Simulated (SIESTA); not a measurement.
Write the native input for SIESTA 5.4.2 that does the following.

```
Task                : single point
Functional          : PBE
Potentials or basis : PseudoDojo 0.4 standard (PBE files)
Basis               : DZP (energy shift 0.003 Ry; two zetas on semicore shells)
Grid cutoff         : 800 Ry
Energy shift        : 0.003 Ry
k mesh              : 10 × 10 × 10
Occupations         : fermi-dirac, width 0.05 eV
Spin                : no spin polarisation
```

NbC (Niobocarbide):

```
Nb C
1.0
     0.00000    2.23455    2.23455
     2.23455    0.00000    2.23455
     2.23455    2.23455    0.00000
Nb C
1 1
Direct
  0.00000 0.00000 0.00000
  0.50000 0.50000 0.50000
```

One way to write it, as run:

NbC.fdf

```
SystemName                      Niobocarbide
SystemLabel                     NbC
NumberOfSpecies                 2
NumberOfAtoms                   2
%block ChemicalSpeciesLabel
  1  41 Nb
  2   6 C
%endblock ChemicalSpeciesLabel

LatticeConstant                 1.0 Ang
%block LatticeVectors
     0.0000000000     2.2345500000     2.2345500000
     2.2345500000     0.0000000000     2.2345500000
     2.2345500000     2.2345500000     0.0000000000
%endblock LatticeVectors
AtomicCoordinatesFormat         Fractional
%block AtomicCoordinatesAndAtomicSpecies
     0.0000000000     0.0000000000     0.0000000000  1  Nb
     0.5000000000     0.5000000000     0.5000000000  2  C
%endblock AtomicCoordinatesAndAtomicSpecies

%block kgrid.MonkhorstPack
   10   0   0  0.0
    0  10   0  0.0
    0   0  10  0.0
%endblock kgrid.MonkhorstPack
XC.Functional                   GGA
XC.Authors                      PBE
PAO.BasisSize                   DZP
PAO.EnergyShift                 0.003 Ry
Mesh.Cutoff                     800 Ry
OccupationFunction              FD
ElectronicTemperature           0.05 eV
MaxSCFIterations                120
SCF.MustConverge                false
SCF.Mixer.Method                Pulay
SCF.Mixer.Weight                0.25
SCF.Mixer.History               8
SCF.DM.Tolerance                5.0e-05
SCF.H.Tolerance                 1.0e-03 eV
WriteForces                     true
Charge.Mulliken                 end
%block PAO.Basis
  Nb 5
  n=4 0 2
    3.366 0.000
  n=5 0 2
    9.205 0.000
  n=4 1 2
    3.905 0.000
  n=5 1 1
    9.205
  n=4 2 2
    7.356 0.000
%endblock PAO.Basis
```

Potentials or basis: PseudoDojo 0.4 standard (PBE files), DZP (energy shift 0.003 Ry; two zetas on semicore shells).

Launch:

```bash
$ siesta < NbC.fdf > NbC.out 2>&1
```

Results of the run:

```
Pressure               : 7.6 GPa
Band gap on the k mesh : none (metal or under the smearing width)
```

Caveat: the basis of atomic orbitals isn't converged, which shifts pressures, moduli and gaps.

Wall time 79 s on 1 thread of Intel(R) Xeon(R) 6975P-C (Granite Rapids), with other jobs on the host, peak memory 0.36 GiB.
